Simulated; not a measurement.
A sound run on BeCo (Pm-3m), volume scaled by 0.76, no spin polarisation (DFT, PBE, PAW with the program's default frozen-core files, scalar-relativistic):

```yaml
crystal:
  lattice:
    - [2.3781848536, 0.0, 0.0]
    - [0.0, 2.3781848536, 0.0]
    - [0.0, 0.0, 2.3781848536]
  atoms:
    - { symbol: Be, position: [0.0, 0.0, 0.0] }
    - { symbol: Co, position: [0.5, 0.5, 0.5] }
kpoints:
  mp_grid: { grid: [13, 13, 13] }
scf:
  occupations: { method: fermi_dirac, width: 0.05 }
hamiltonian:
  xc: pbe
  pseudopotentials: { kind: paw }
output:
  forces: true
  stress: true
  eigenvalues: true
```

It converged in 6 iterations. The run has no spin polarisation. Pressure 87.70 GPa.

The input is then changed, output keys apart:

```diff
-  xc: pbe
+  xc: r2scan
```

Q: How does the run end?

A: Self-consistency was reached. Free energy -5224.5108 eV against -5218.6488 eV (not comparable, since the functional, the files or the filling changed), cell moment 0.00 μB, pressure 80.58 GPa.
```
Engine: dft
Pseudopotentials: kind: paw
Pseudopotential: Be, paw, valence charge 2, recommended cutoff 500 eV (meta_gga), Be.paw
Pseudopotential: Co, paw, valence charge 17, recommended cutoff 500 eV (meta_gga), Co.paw
Functional definition: r2SCAN
  parameter k0 = 0.174
  parameter k1 = 0.065
  parameter a1 = 4.9479
  exchange = r2scan_x(k0 = k0, k1 = k1, a1 = a1)
  correlation = r2scan_c
Crystal: 2 atoms, lattice volume = 13.450 Å³
Basis set: ecut = 500 eV, 341 PW (Γ), exchange–correlation on 72×72×72 points (64 copies of the dense FFT grid, shifted against one another)
Bands: 14, of which v1, the nominal top of the filled ones, is band 10 counted from 1 (9 counted from 0)
Symmetry: 48 space group operations
Space group: Pm-3m (ITA 221), of the structure as read, at distance tolerance 2.4e-5 Å
k-points: 84 of 2197
Non-local potential: Be, projectors of the file, l = 0: 2, l = 1: 2, l = 2: 1
Non-local potential: Co, projectors of the file, l = 0: 3, l = 1: 2, l = 2: 3, l = 3: 1
PAW form: soft (Blöchl's): semilocal exchange-correlation on the pseudo side does not see the compensation charge
PAW frozen core: Be, regenerated for the run's functional (the file was generated under x = pbe(κ = 0.804, μ = 0.2195149727645171), c = pbe(β = 0.06672455060314922))
PAW frozen core: Co, regenerated for the run's functional (the file was generated under x = pbe(κ = 0.804, μ = 0.2195149727645171), c = pbe(β = 0.06672455060314922))
PAW one-centre angular grid: Be, 302 points (default); XC on 255 of its mesh's 2635 points in the sphere
PAW one-centre angular grid: Co, 590 points (default); XC on 160 Gauss nodes
Initial density: superposition of atomic densities (neutral atoms: chi_scale 0, normalization atom), corrected by the library's trained network
[...]
  E_paw        = -1588.923798  (= ΣΔE_a)
  E_vpaw       = -517.058315  (= ΣTr[D̂ρ^β])
  E_aug_tail   = 0.000029  (compensation charges beyond the density's cutoff)
  E_vtau       = 16.513338  (kinetic-family band-sum trace: ∫τ·v_τ [+ j·A + Jᵃ·Aᵃ] dr)
  E_ewald      = -2681.891433
  E_core_change = -0.307233  (= ΣΔE_core)
  E_smearing   = -0.012818  (= −TS)
  E_closure    = -0.000000  (closes the sum)
  Σ components = -5224.510796   (vs F -5224.510796, Δ=0.00e0)
--- Forces (eV/Å), atoms counted from 1 ---
  atom   1  Be    -0.00000000     0.00000000     0.00000000
  atom   2  Co     0.00000000     0.00000000     0.00000000
  max |Σ_I F_I| component: 7.94e-29 eV/Å
--- Stress (GPa, compression-positive) ---
       80.579948       0.000000       0.000000
        0.000000      80.579948       0.000000
        0.000000       0.000000      80.579948
  P = ⅓ Tr σ = 80.5799 GPa (805.799 kbar)
--- Band table (eV; the first three rows and the last of 84) ---
  k-point 0: bands = ["-78.5243", "-40.2405", "-40.2405", "-40.2405", "7.9531", "15.7692", "15.7692", "19.6395", "19.6395", "19.6395", "29.3761", "29.3761", "29.3761", "38.1450"]
  k-point 1: bands = ["-78.5223", "-40.2587", "-40.2388", "-40.2388", "8.1030", "15.7951", "15.8114", "19.5067", "19.5067", "19.6483", "28.5854", "29.6495", "29.6495", "38.1010"]
  k-point 2: bands = ["-78.5167", "-40.3091", "-40.2342", "-40.2342", "8.5408", "15.8490", "15.9299", "19.1629", "19.1629", "19.6728", "26.8947", "30.4167", "30.4167", "37.9711"]
  k-point 83: bands = ["-78.4221", "-40.4746", "-40.4739", "-40.4739", "13.9618", "14.0328", "14.0328", "20.8113", "20.8113", "26.4090", "27.6781", "27.6781", "29.9463", "29.9463"]
```

Of two timed runs behind this (inputs of 2 atoms), the shorter took 1.1 s of wall time and the longer 3.5 s, on one thread of Arm Neoverse V1. Launch command: `dft run input.yaml --threads 1 --pin off --max-ram 3072MiB --backend cpu --events-out ev --progress --plain --runs-dir out`. The hosts were shared, and the program was a development build.
